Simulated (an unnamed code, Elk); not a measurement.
**unnamed-code LAPW against Elk on ScAg**

```xyz
2
Lattice="3.4120 0.0000 0.0000 0.0000 3.4120 0.0000 0.0000 0.0000 3.4120" Properties=species:S:1:pos:R:3 pbc="T T T"
Sc    1.7060    1.7060    1.7060
Ag    0.0000    0.0000    0.0000
```

Atoms are numbered in the order listed.

The cell is COD entry 1509537, as deposited and not checked against the literature; nothing was relaxed.

Methods: DFT, PBE, all-electron LAPW, scalar-relativistic (unnamed code); DFT, PBE, all-electron APW+lo, Dirac cores, scalar-relativistic bands (Elk 11.2.3 with local patches).

For LAPW: a Γ-centred 10×10×10 k mesh, Fermi–Dirac smearing of 0.05 eV, basis error target 0.5 meV/atom, no spin polarisation. Elk uses a Γ-centred 10×10×10 k mesh, Fermi–Dirac smearing of 0.0544 eV, R·Kmax = 8 on the mean sphere radius, lmax = 10.

Levels are in eV from the Fermi level of each run, named by the unnamed code's filling and matched by band index.

(1) Give the gap or its absence and band levels at some symmetry points as each program finds them.

(2) How closely do the listed levels (all under 8 eV) agree, and where least?

## Answers

(1) Gap: none: bands cross the Fermi level, a metal.
```csv
quantity,unnamed code,Elk,difference
"third level below zero at R (0.500, 0.500, 0.500)",-1.238,-1.240,-0.002
"lowest empty level at R (0.500, 0.500, 0.500)",3.178,3.182,+0.004
"third level below zero at Γ (0.000, 0.000, 0.000)",-4.701,-4.697,+0.004
"lowest empty level at Γ (0.000, 0.000, 0.000)",0.531,0.532,+0.001
"third empty level at Γ (0.000, 0.000, 0.000)",2.649,2.662,+0.013
"third level below zero at M (0.500, 0.500, 0.000)",-5.117,-5.115,+0.002
"highest filled level at M (0.500, 0.500, 0.000)",-1.790,-1.790,0.000
"third empty level at M (0.500, 0.500, 0.000)",0.875,0.879,+0.004
```

(2) On average within 4 meV; the largest difference is 13 meV, for the third empty level at Γ (0.000, 0.000, 0.000). Mesh, smearing or basis can differ between the runs, so the differences give a measure of numerical error and don't rank the programs.

Wall times with 2 atoms in the input: unnamed code, 29 s on one thread (processor not recorded). Each time covers all that its run computed. Some hosts were shared with other jobs. The unnamed code was a development build.
